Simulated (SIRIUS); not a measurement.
TiRh:

```
Rh Ti
1.0
     2.98800    0.00000    0.00000
     0.00000    2.98800    0.00000
     0.00000    0.00000    3.35000
Rh Ti
1 1
Cartesian
  0.0000 0.0000 0.0000
  1.4940 1.4940 1.6750
```

Base run:

| Quantity | Value |
| --- | --- |
| Program | SIRIUS 7.10.0 |
| Functional | PBE |
| Potentials or basis | PseudoDojo 0.4.1 PBE standard (scalar relativistic) |
| Cutoff | 1202 eV |
| Density cutoff | 4809 eV |
| k mesh | 8 × 8 × 7 |
| Occupations | fermi-dirac, width 0.05 eV |
| Spin | no spin polarisation |
| Hubbard terms | Rh d U = 8 eV, Ti d U = 8 eV |

Its results: band gap on the k mesh none (metal or under the smearing width); pressure 17.0 GPa.

The run is repeated on the same cell with these changes: hubbard terms from Rh d U = 8 eV, Ti d U = 8 eV to Rh d U = 2 eV, Ti d U = 2 eV. What comes out?

Band gap on the k mesh none (metal or under the smearing width); pressure 3.3 GPa.

Caveats: U without spin polarisation on a metal has little footing; the U is typed as a test and isn't derived for this compound.

Of two timed runs behind this (PBE+U single point; inputs of 2 atoms), the shorter took 1.7 min of wall time and the longer 2.7 min, on one thread of Arm Neoverse V2. The hosts were shared with other jobs.
